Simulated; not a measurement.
## A series in volume ratio on LaHg₂

Plane-wave density functional theory, PAW datasets, Gaussian smearing 0.05 eV: equation of state, the given zero-pressure cell scaled in volume with shape and atoms relaxed. The results are calculated, by an electronic-structure code.

The cell before it is scaled or strained (space group P6/mmm, No. 191):
```
cell vectors (Å)
   5.0328     0.0000     0.0000
  -2.5164     4.3585     0.0000
   0.0000     0.0000     3.5451
atoms (fractions of the cell vectors)
La  0.00000  0.00000  0.00000
Hg  0.33330  0.66670  0.50000
Hg  0.66670  0.33330  0.50000
```

Settings of every row: functional r2SCAN; exact exchange fraction 0; fraction rule fixed; exchange screening 0 Å⁻¹; dispersion D3(BJ)-ATM; spin treatment none; moment partition spheres; spin axis none; wave cutoff 500 eV; k mesh 6x6x8.

Atom hubbard u: 0 on all atoms.

Limits: no spin-orbit coupling, which matters for these elements.

```
row  volume ratio  V (Å³/atom)  pressure (GPa)  energy above given cell (meV per atom)
  1          0.96       24.884            2.67                                    8.68
  2          0.98       25.402             1.3                                     2.2
  3             1       25.921            0.04                                       0
  4          1.02       26.439               ?                                       ?
  5          1.04       26.958           -2.14                                    7.06
```

Question: what pressure and energy above given cell should row 4 give?

Worked fit of pressure. Take u = (V_r/V)^(2/3) − 1 with V_r = 25.662 Å³ an atom, which is twice the finite (Eulerian) strain; such expansions in the strain, on which the Birch-Murnaghan equation of state is built, carry the rest volume and the bulk modulus. The shown rows have u = 0.02074, 0.00681, -0.00667, -0.03231. Least squares give pressure = 0.654 + 93.05 × u + 203.1 × u² GPa; a straight line predicts inner rows, each left out in turn, worse (root mean square 0.09 against 0.0061 GPa). All shown rows lie on it to the printed digit. The pressure vanishes at u = -0.0071, or V = 25.94 Å³ an atom, and there the bulk modulus with shape and atoms relaxed is B = −V dP/dV = (2/3)(1 + u) dP/du = 59.7 GPa. The withheld row has u = -0.01969, so the fit gives 0.654 + 93.05 × (-0.01969) + 203.1 × (-0.01969)² = -1.10 GPa.

The calculation gave -1.12 GPa. The fit lies 0.02 GPa (1.8 % of the value, 0.42 % of the column's range) above it; its largest miss of a shown row is 0.00 GPa.

Worked fit of energy above given cell. Take u = (V_r/V)^(2/3) − 1 with V_r = 25.662 Å³ an atom, which is twice the finite (Eulerian) strain; such expansions in the strain, on which the Birch-Murnaghan equation of state is built, carry the rest volume and the bulk modulus. The shown rows have u = 0.02074, 0.00681, -0.00667, -0.03231. Least squares give energy above given cell = 0.581 + 159.63 × u + 11145.1 × u² meV per atom; a straight line predicts inner rows, each left out in turn, worse (root mean square 4.9 against 0.031 meV per atom). The rows lie off it by -0.01, 0.02, -0.01, 0.00. Its lowest point lies at u = -0.0072, or V = 25.94 Å³ an atom, and the curvature there gives the bulk modulus with shape and atoms relaxed, B = (4/9)(1 + u)² E″(u)/V = 60.3 GPa. The withheld row has u = -0.01969, so the fit gives 0.581 + 159.63 × (-0.01969) + 11145.1 × (-0.01969)² = 1.76 meV per atom.

The calculation gave 1.77 meV per atom. The fit lies 0.01 meV per atom (0.12 % of the column's range) below it, one unit of the last digit.

Cost: 5 of the runs behind this (inputs of 3 atoms) needed 11 to 13 s of wall time each (median 12 s), on 4 threads of Arm Neoverse V1. Launch command: `dft run input.yaml --threads 4 --pin off --max-ram 6144MiB --backend cpu --events-out ev --progress --plain --runs-dir out`. The hosts were shared with other jobs. The program was a development build.
